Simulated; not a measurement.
# Li$_{3}$Sb: short molecular dynamics at 450 K

All numbers below come from an electronic-structure code, DFT PBE, scalar-relativistic, plane waves, PAW. Settings: plane waves to 420 eV, k-mesh 2×2×2 (shifted by 0.5, 0.5, 0.5 steps), Fermi–Dirac smearing 0.039 eV. The mesh is coarse. Spin–orbit coupling is left out, which matters for the heavy elements here. No spin polarisation.

16 atoms, starting at 1.01 times the perfect crystal's volume (space group P6_3/mmc, the cell as given, not relaxed at this level); Langevin thermostat at 450 K (friction 0.05 fs⁻¹), fixed cell; 37 steps of 1.5 fs. The run is short and not equilibrated.

First frame:

```
CELL_PARAMETERS angstrom
2.35831 4.08471 0.00000
-7.07493 4.08471 0.00000
0.00000 0.00000 8.33660
ATOMIC_POSITIONS crystal
Li 0.00000 0.00000 0.25000
Li 0.50000 0.50000 0.25000
Li 0.00000 0.00000 0.75000
Li 0.50000 0.50000 0.75000
Li 0.50000 0.16667 0.58300
Li 0.00000 0.66667 0.58300
Li 0.50000 0.83333 0.08300
Li 0.00000 0.33333 0.08300
Li 0.50000 0.16667 0.91700
Li 0.00000 0.66667 0.91700
Li 0.50000 0.83333 0.41700
Li 0.00000 0.33333 0.41700
Sb 0.50000 0.16667 0.25000
Sb 0.00000 0.66667 0.25000
Sb 0.50000 0.83333 0.75000
Sb 0.00000 0.33333 0.75000
```

- Mean temperature over the second half: 375 K
- Mean pressure over the second half (kinetic part included): 0.0 GPa
- Mean potential energy above the perfect crystal (as given, at volume ratio 1; besides heat the difference comes from the crystal's own forces of up to 0.14 eV/Å; its own run had another smearing, without effect beside its gap): 30 meV/atom
- Mean-square drift of Li from first to last step (mean shift of all atoms removed): 0.06 Å²
- Mean-square drift of Sb from first to last step (mean shift of all atoms removed): 0.01 Å²

Along the run (potential energy from its first value; pressure with the kinetic part):

```
t (fs) T (K)  ΔE_pot (meV/atom) P (GPa)
   0.0    422                0.0     -0.3
   1.5    475                0.2     -0.3
   3.0    588                0.9     -0.2
   4.5    480                2.4     -0.3
   6.0    528                4.5     -0.2
   7.5    444                7.0     -0.2
   9.0    455                9.9     -0.2
  10.5    468               13.4     -0.1
  12.0    452               17.4      0.0
  13.5    415               21.5      0.0
  15.0    438               25.7      0.1
  16.5    382               29.7      0.1
  18.0    355               33.3      0.2
  19.5    341               36.7      0.2
  21.0    342               39.6      0.3
  22.5    351               41.6      0.3
  24.0    352               42.8      0.3
  25.5    338               43.2      0.3
  27.0    343               42.5      0.3
  28.5    316               41.1      0.3
  30.0    371               39.3      0.3
  31.5    325               37.3      0.2
  33.0    343               35.4      0.2
  34.5    383               33.4      0.2
  36.0    365               31.6      0.1
  37.5    347               30.1      0.0
  39.0    388               28.9      0.0
  40.5    392               28.1      0.0
  42.0    398               28.1      0.0
  43.5    386               27.9      0.0
  45.0    413               27.2      0.0
  46.5    417               26.3      0.0
  48.0    424               25.7      0.0
  49.5    397               25.1     -0.1
  51.0    334               24.6     -0.1
  52.5    380               24.1     -0.1
  54.0    371               23.6     -0.1
  55.5    368               22.9     -0.1
```

Wall times with 16 atoms in the input: PBE single point, 3.1 s; PBE dynamics run, 91 s. They ran on 4 threads (processor not recorded). Launch command: `dft run input.yaml --threads 4 --pin off --max-ram 5120MiB --backend cpu --events-out ev --progress --plain --runs-dir out`. Each time covers all that its run computed. The program was a development build.
